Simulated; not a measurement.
# TiBr2: the cost of one run

Program: an electronic-structure code. Level of theory: DFT, PBE, PAW with the program's default frozen-core files, scalar-relativistic. These are calculated values, not measurements.

The COD entry's cell or inner coordinates are ideal or old and differ from later refinements, so a difference from it is no clean test against experiment.

3 further runs of the same task are left out: 3 that didn't finish.

### 1 The structure to begin with

Symmetry: P-3m1, No. 164, trigonal system. The conventional cell has a = 3.629 Å, b = 3.629 Å, c = 6.492 Å, α = 90.00°, β = 90.00°, γ = 120.00°. Ti (site symmetry -3m) has 6 Br at 2.65 Å as nearest neighbours. Br (site symmetry 3m) has 3 Ti at 2.65 Å as nearest neighbours.

Structure file:

```cif
data_structure
_symmetry_space_group_name_H-M 'P-3m1'
_symmetry_Int_Tables_number 164
_cell_length_a 3.6290
_cell_length_b 3.6290
_cell_length_c 6.4920
_cell_angle_alpha 90.000
_cell_angle_beta 90.000
_cell_angle_gamma 120.000
_cell_volume 74.04
loop_
_atom_site_label
_atom_site_type_symbol
_atom_site_symmetry_multiplicity
_atom_site_Wyckoff_symbol
_atom_site_fract_x
_atom_site_fract_y
_atom_site_fract_z
_atom_site_occupancy
Ti1 Ti 1 a 0.00000 0.00000 0.00000 1
Br1 Br 2 d 0.33333 0.66667 0.25000 1
```

The file gives the conventional cell by its symmetry; the runs use the cell typed in the input.

Atoms are numbered in the order of the input: Ti1, Br2, Br3.

### 2 Shortest bond scaled by 1, PAW

The input, input.yaml:

```yaml
crystal:
  lattice:
    - [3.629, 0.0, 0.0]
    - [-1.8145, 3.1428061903, 0.0]
    - [0.0, 0.0, 6.492]
  atoms:
    - { symbol: Ti, position: [0.0, 0.0, 0.0] }
    - { symbol: Br, position: [0.3333333333, 0.6666666667, 0.25] }
    - { symbol: Br, position: [0.6666666667, 0.3333333333, 0.75] }
kpoints:
  mp_grid: { grid: [10, 10, 5] }
scf:
  occupations: { method: fermi_dirac, width: 0.05 }
hamiltonian:
  xc: pbe
  pseudopotentials: { kind: paw }
output:
  forces: true
  stress: true
  eigenvalues: true
  efg: { contact_densities: true }
  populations: true
```

Started as:

```
$ dft run input.yaml --threads 1 --pin off --max-ram 3072MiB --backend cpu --events-out ev --progress --plain --runs-dir out
```

Q: Estimate wall time and peak memory on 1 thread of Arm Neoverse V2, shared host.

About 5.4 s, with a peak of 0.41 GiB.
